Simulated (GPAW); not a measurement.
Crystal: Cu.

```
Cu
1.0
     0.00000    1.80750    1.80750
     1.80750    0.00000    1.80750
     1.80750    1.80750    0.00000
Cu
1
Direct
  0.00000 0.00000 0.00000
```

| Property | Result |
| --- | --- |
| Program | GPAW 26.7.0 |
| Task | relaxation of cell and atoms |
| Functional | RPBE |
| Potentials or basis | the program's PAW data sets (release 1.2.1) made for this functional |
| Cutoff | 600 eV |
| Basis | pw |
| k mesh | 13 × 13 × 13 |
| Occupations | fermi-dirac, width 0.05 eV |
| Spin | no spin polarisation |

At the start: pressure 8.3 GPa; volume 11.81 Å³/atom.

Question: How do energy, volume and symmetry change on relaxing?

Answer: Over 4 steps the energy falls by 18.4 meV/atom and the volume is 12.53 Å³/atom (+6.1 %); space group Fm-3m (No. 225, to 0.05 Å).

Step by step:
```
step  energy change (eV)  largest force (eV/Å)  pressure (GPa)  volume (Å³)
   1              0.0000                0.0000            8.31        11.81
   2             -0.0127                0.0000            4.31        12.12
   3             -0.0183                0.0000            0.34        12.49
   4             -0.0184                0.0000            0.02        12.53
```

Final structure:
```xyz
1
Lattice="0.0000 1.8433 1.8433 1.8433 0.0000 1.8433 1.8433 1.8433 0.0000" Properties=species:S:1:pos:R:3 pbc="T T T"
Cu    0.0000    0.0000    0.0000
```

Caveat: with this Cu data set, volumes or pressures lay over 1.5 % or 2 GPa off other programs in two to four cells of ten; the real-space grid changes only in steps as the cell moves.

The RPBE cell relaxation behind this took 37 s of wall time on one thread of Arm Neoverse V1. The host was shared, so the time is rough.
